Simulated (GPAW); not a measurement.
# HfS2 in GPAW: convergence with vacuum thickness (A), part 2 of 2

GPAW 26.7.0. Earlier steps stand in the parts before.

**3. With vacuum thickness (A) 8**

Contents of run.py:

```python
import numpy as np
from ase import Atoms
from ase.calculators.mixing import SumCalculator
from ase.dft.bandgap import bandgap
from ase.io import write
from dftd3.ase import DFTD3
from gpaw import GPAW, PW

atoms = Atoms(['S', 'Hf', 'S', 'S', 'Hf', 'S'],
              cell=[[3.63966418, 0.0, 0.0],
                    [-1.81983209, 3.1520416411, 0.0],
                    [0.0, 0.0, 16.914369]],
              scaled_positions=[[0.66666667, 0.33333334, 0.236485322],
                                [0.0, 0.0, 0.3209935356],
                                [0.33333333, 0.66666666, 0.4055017491],
                                [0.66666667, 0.33333334, 0.5944982322],
                                [0.0, 0.0, 0.6790064458],
                                [0.33333333, 0.66666666, 0.7635146593]],
              pbc=True)
atoms.pbc = (True, True, False)

calc = GPAW(mode=PW(450),
            xc='revPBE',
            kpts={'size': (8, 8, 1), 'gamma': True},
            occupations={'name': 'fermi-dirac', 'width': 0.05},
            nbands=43,
            convergence={'density': 1e-05, 'energy': 1e-05},
            maxiter=150,
            poissonsolver={'dipolelayer': 'xy'},
            txt='gpaw.txt')
atoms.calc = SumCalculator([calc, DFTD3(method='revpbe', damping='d3zero')])
energy = atoms.get_potential_energy()
forces = atoms.get_forces()
calc.write('gs.gpw')
write('result.traj', atoms)
print(f'Energy: {energy:.6f} eV')
print('Forces (eV/A):')
print(forces.round(4))
print('Fermi level:', round(calc.get_fermi_level(), 4), 'eV')
print(f'Gap: {bandgap(calc)[0]:.4f} eV, direct: {bandgap(calc, direct=True)[0]:.4f} eV')

v = calc.get_electrostatic_potential().mean(axis=(0, 1))
z = np.arange(len(v)) * atoms.cell[2, 2] / len(v)
ef = calc.get_fermi_level()
np.savetxt('planar.dat', np.c_[z, v], fmt='%.4f')
below, above = np.interp([1.5, atoms.cell[2, 2] - 1.5], z, v) - ef
print(f'Work functions: bottom {below:.4f} eV, top {above:.4f} eV')
print('Dipole moment:', *calc.get_dipole_moment().round(5), 'e A')
```

Potentials or basis: the program's PAW data sets (release 1.2.1) made for this functional, pw.

Run with:

```bash
OMP_NUM_THREADS=1 python run.py
```

It took 80 s on 1 thread of Intel Xeon at 2.50GHz (Skylake/Cascade Lake), shared host; peak memory 0.22 GiB.

It converged, with:

| Item | Value |
| --- | --- |
| Free energy | -40.9842 eV |
| Largest force | 0.460 eV/Å |
| Band gap on the k mesh | 1.34 eV, indirect (least direct gap 2.09 eV) |
| Dispersion energy per atom | -0.314 eV |
| Dipole across the slab | 0.00 e·Å |
| Ionisation potential of the upper face | 6.32 eV |
| Electron affinity of the upper face | 4.98 eV |
| Work function of the upper face | 5.66 eV |
| Work function of the lower face | 5.66 eV |

**4. With vacuum thickness (A) 9**

Changes to run.py since step 3:

```diff
@@ -11,9 +11,9 @@
                     [-1.81983209, 3.1520416411, 0.0],
-                    [0.0, 0.0, 16.914369]],
-              scaled_positions=[[0.66666667, 0.33333334, 0.236485322],
-                                [0.0, 0.0, 0.3209935356],
-                                [0.33333333, 0.66666666, 0.4055017491],
-                                [0.66666667, 0.33333334, 0.5944982322],
-                                [0.0, 0.0, 0.6790064458],
-                                [0.33333333, 0.66666666, 0.7635146593]],
+                    [0.0, 0.0, 17.914369]],
+              scaled_positions=[[0.66666667, 0.33333334, 0.2511950044],
+                                [0.0, 0.0, 0.3309858755],
+                                [0.33333333, 0.66666666, 0.4107767465],
+                                [0.66666667, 0.33333334, 0.5892232358],
+                                [0.0, 0.0, 0.6690141069],
+                                [0.33333333, 0.66666666, 0.748804978]],
               pbc=True)
```

Run with:

```bash
OMP_NUM_THREADS=1 python run.py
```

Wall time 88 s (1 thread of Intel Xeon at 2.50GHz (Skylake/Cascade Lake), shared host); peak memory 0.22 GiB.

The run converged. Its results:

```
Free energy                            : -40.9841 eV
Largest force                          : 0.460 eV/Å
Band gap on the k mesh                 : 1.34 eV, indirect (least direct gap 2.09 eV)
Dispersion energy per atom             : -0.314 eV
Dipole across the slab                 : 0.00 e·Å
Ionisation potential of the upper face : 6.33 eV
Electron affinity of the upper face    : 4.99 eV
Work function of the upper face        : 5.67 eV
Work function of the lower face        : 5.67 eV
```

**5. With vacuum thickness (A) 10.5**

Changes to run.py since step 4:

```diff
@@ -11,9 +11,9 @@
                     [-1.81983209, 3.1520416411, 0.0],
-                    [0.0, 0.0, 17.914369]],
-              scaled_positions=[[0.66666667, 0.33333334, 0.2511950044],
-                                [0.0, 0.0, 0.3309858755],
-                                [0.33333333, 0.66666666, 0.4107767465],
-                                [0.66666667, 0.33333334, 0.5892232358],
-                                [0.0, 0.0, 0.6690141069],
-                                [0.33333333, 0.66666666, 0.748804978]],
+                    [0.0, 0.0, 19.414369]],
+              scaled_positions=[[0.66666667, 0.33333334, 0.270418266],
+                                [0.0, 0.0, 0.3440443059],
+                                [0.33333333, 0.66666666, 0.4176703458],
+                                [0.66666667, 0.33333334, 0.5823296379],
+                                [0.0, 0.0, 0.6559556778],
+                                [0.33333333, 0.66666666, 0.7295817178]],
               pbc=True)
```

Run with:

```bash
OMP_NUM_THREADS=1 python run.py
```

It took 96 s on 1 thread of Intel Xeon at 2.50GHz (Skylake/Cascade Lake), shared host; peak memory 0.23 GiB.

The run converged. Its results:

* Free energy: -40.9842 eV
* Largest force: 0.460 eV/Å
* Band gap on the k mesh: 1.34 eV, indirect (least direct gap 2.09 eV)
* Dispersion energy per atom: -0.314 eV
* Dipole across the slab: 0.00 e·Å
* Ionisation potential of the upper face: 6.33 eV
* Electron affinity of the upper face: 4.99 eV
* Work function of the upper face: 5.67 eV
* Work function of the lower face: 5.67 eV

**6. With vacuum thickness (A) 12**

Changes to run.py since step 5:

```diff
@@ -11,9 +11,9 @@
                     [-1.81983209, 3.1520416411, 0.0],
-                    [0.0, 0.0, 19.414369]],
-              scaled_positions=[[0.66666667, 0.33333334, 0.270418266],
-                                [0.0, 0.0, 0.3440443059],
-                                [0.33333333, 0.66666666, 0.4176703458],
-                                [0.66666667, 0.33333334, 0.5823296379],
-                                [0.0, 0.0, 0.6559556778],
-                                [0.33333333, 0.66666666, 0.7295817178]],
+                    [0.0, 0.0, 20.914369]],
+              scaled_positions=[[0.66666667, 0.33333334, 0.2868841035],
+                                [0.0, 0.0, 0.3552296083],
+                                [0.33333333, 0.66666666, 0.4235751131],
+                                [0.66666667, 0.33333334, 0.5764248718],
+                                [0.0, 0.0, 0.6447703766],
+                                [0.33333333, 0.66666666, 0.7131158814]],
               pbc=True)
```

Potentials or basis: the program's PAW data sets (release 1.2.1) made for this functional, pw.

Run with:

```bash
OMP_NUM_THREADS=1 python run.py
```

It took 1.8 min on 1 thread of Intel Xeon at 2.50GHz (Skylake/Cascade Lake), shared host; peak memory 0.24 GiB.

Results (log left out):

| Quantity | Value |
| --- | --- |
| Free energy | -40.9842 eV |
| Largest force | 0.460 eV/Å |
| Band gap on the k mesh | 1.34 eV, indirect (least direct gap 2.09 eV) |
| Dispersion energy per atom | -0.314 eV |
| Dipole across the slab | 0.00 e·Å |
| Ionisation potential of the upper face | 6.33 eV |
| Electron affinity of the upper face | 4.99 eV |
| Work function of the upper face | 5.68 eV |
| Work function of the lower face | 5.68 eV |

**7. With vacuum thickness (A) 15**

Changes to run.py since step 6:

```diff
@@ -11,9 +11,9 @@
                     [-1.81983209, 3.1520416411, 0.0],
-                    [0.0, 0.0, 20.914369]],
-              scaled_positions=[[0.66666667, 0.33333334, 0.2868841035],
-                                [0.0, 0.0, 0.3552296083],
-                                [0.33333333, 0.66666666, 0.4235751131],
-                                [0.66666667, 0.33333334, 0.5764248718],
-                                [0.0, 0.0, 0.6447703766],
-                                [0.33333333, 0.66666666, 0.7131158814]],
+                    [0.0, 0.0, 23.914369]],
+              scaled_positions=[[0.66666667, 0.33333334, 0.3136189795],
+                                [0.0, 0.0, 0.3733907053],
+                                [0.33333333, 0.66666666, 0.4331624311],
+                                [0.66666667, 0.33333334, 0.5668375557],
+                                [0.0, 0.0, 0.6266092815],
+                                [0.33333333, 0.66666666, 0.6863810073]],
               pbc=True)
```

Run with:

```bash
OMP_NUM_THREADS=1 python run.py
```

It took 2.3 min on 1 thread of Intel Xeon at 2.50GHz (Skylake/Cascade Lake), shared host; peak memory 0.26 GiB.

The run converged. Its results:

```
Free energy                            : -40.9842 eV
Largest force                          : 0.460 eV/Å
Band gap on the k mesh                 : 1.34 eV, indirect (least direct gap 2.09 eV)
Dispersion energy per atom             : -0.314 eV
Dipole across the slab                 : 0.00 e·Å
Ionisation potential of the upper face : 6.33 eV
Electron affinity of the upper face    : 4.99 eV
Work function of the upper face        : 5.68 eV
Work function of the lower face        : 5.68 eV
```

**8. With vacuum thickness (A) 18**

Changes to run.py since step 7:

```diff
@@ -11,9 +11,9 @@
                     [-1.81983209, 3.1520416411, 0.0],
-                    [0.0, 0.0, 23.914369]],
-              scaled_positions=[[0.66666667, 0.33333334, 0.3136189795],
-                                [0.0, 0.0, 0.3733907053],
-                                [0.33333333, 0.66666666, 0.4331624311],
-                                [0.66666667, 0.33333334, 0.5668375557],
-                                [0.0, 0.0, 0.6266092815],
-                                [0.33333333, 0.66666666, 0.6863810073]],
+                    [0.0, 0.0, 26.914369]],
+              scaled_positions=[[0.66666667, 0.33333334, 0.3343938697],
+                                [0.0, 0.0, 0.3875031626],
+                                [0.33333333, 0.66666666, 0.4406124555],
+                                [0.66666667, 0.33333334, 0.5593875327],
+                                [0.0, 0.0, 0.6124968257],
+                                [0.33333333, 0.66666666, 0.6656061186]],
               pbc=True)
```

Run with:

```bash
OMP_NUM_THREADS=1 python run.py
```

Wall time 2.8 min (1 thread of Intel Xeon at 2.50GHz (Skylake/Cascade Lake), shared host); peak memory 0.27 GiB.

The run converged. Its results:

```yaml
Free_energy: -40.9843 eV
Largest_force: 0.460 eV/Å
Band_gap_on_the_k_mesh: 1.34 eV, indirect (least direct gap 2.09 eV)
Dispersion_energy_per_atom: -0.314 eV
Dipole_across_the_slab: 0.00 e·Å
Ionisation_potential_of_the_upper_face: 6.33 eV
Electron_affinity_of_the_upper_face: 4.99 eV
Work_function_of_the_upper_face: 5.68 eV
Work_function_of_the_lower_face: 5.68 eV
```

**9. Summary**

```tsv
vacuum thickness (A)	energy less the tightest run, at zero smearing (meV/atom)	work function (eV)	SCF cycles	CPU time (s)	peak memory (GiB)
7	0.02	5.604	11	69	0.21
8	0.02	5.660	12	80	0.22
9	0.03	5.672	12	88	0.22
10.5	0.01	5.675	13	96	0.23
12	0.02	5.675	14	110	0.24
15	0.01	5.675	14	140	0.26
18	0.00	5.675	15	170	0.27
```

Against the tightest run, the energy stays within 1 meV/atom from 7 on; the work function stays within 0.02 eV from 8 on. The tightest run that finished is the yardstick and may itself not be fully converged.

Caveats: the Fermi level lies in a gap; spin-orbit coupling is left out, which moves the levels of the heavy elements.
